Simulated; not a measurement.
The cell is a 4-atom cell of NaYSe2 (R-3m) from a materials database; cell and atoms were relaxed with r2SCAN. The symmetry is R-3m (No. 166, trigonal); conventional cell a = 4.133 Å, c = 20.775 Å, 25.61 Å³ an atom. Na is surrounded by 6 Se at 3.03 Å; Y is surrounded by 6 Se at 2.87 Å; Se is surrounded by 3 Y at 2.87 Å and 3 Na at 3.03 Å.

```
Na Y Se
1.0
     2.06644    1.19306    6.92498
    -2.06644    1.19306    6.92498
     0.00000   -2.38612    6.92498
Na Y Se
1 1 2
Direct
  0.00000 0.00000 0.00000
  0.50000 0.50000 0.50000
  0.75629 0.75629 0.75629
  0.24371 0.24371 0.24371
```

The questions ask for values computed with a PAW code on this geometry. Calculated for a static, non-magnetic cell.

Given (8×8×8 mesh): With PBE the valence top lies at Γ and the conduction bottom at F, 1.86 eV higher; the smallest vertical gap, at F, is 2.79 eV.

Q: What does LDA give for the gap (8×8×8 mesh)?

A: The LDA gap is indirect, 1.74 eV (Γ to F), below the direct gap of 2.67 eV at F. The gap differs by -0.12 eV from PBE's.

Q: Estimate the gap with PBE+SOC on 8×8×8.

A: With PBE+SOC the valence top lies at Γ and the conduction bottom at F, 1.72 eV higher; the smallest vertical gap, at F, is 2.69 eV. The gap differs by -0.14 eV from PBE's.

Q: Estimate the gap with r2SCAN on 8×8×8.

A: The r2SCAN gap is indirect, 2.29 eV (Γ to F), below the direct gap of 3.23 eV at F. The gap differs by +0.43 eV from PBE's.

Q: How strongly does the crystal screen a field with clamped ions (r2SCAN)?

A: The clamped-ion dielectric constant comes out as 5.79 along x and y, 4.49 along z. Born charges, averaged over directions: Na +1.28, Y +3.43, Se -2.35 e.

Q: How do the levels compare, in gap and in cost?

A: Taking G0W0@PBE (305 empty bands, 120 eV, 4×4×4), 3.10 eV, as the yardstick (a computed one, not at the basis limit), r2SCAN comes nearest, -0.81 eV off; G0W0 itself took about 21 times r2SCAN's cost. The others: PBE -1.24, LDA -1.36 eV. The yardstick's own error is a tenth of an eV or more. For gaps to 0.1 eV, spin-orbit coupling (up to 0.14 eV here) has to be included. All these functionals give a gap of the same kind, indirect.

Only the levels marked +SOC include spin-orbit coupling.

Timing: 8 timed runs behind this (inputs of 4 atoms) needed 2.9 s to 4.8 min of wall time each (median 12 s), on 2 threads of Intel Xeon 6975P-C (Granite Rapids). Among them: LDA single point, 2.9 s; PBE band structure, 4 s; PBE relaxation, 5.6 s; r2SCAN single point, 6.7 s; r2SCAN relaxation, 17 s. Launch command: `dft run input.yaml --threads 2 --pin off --max-ram 2211MiB --backend cpu --events-out ev --progress --plain --runs-dir out`. The times give a sense of scale, and aren't a controlled comparison. The hosts were shared, and the program was a development build.
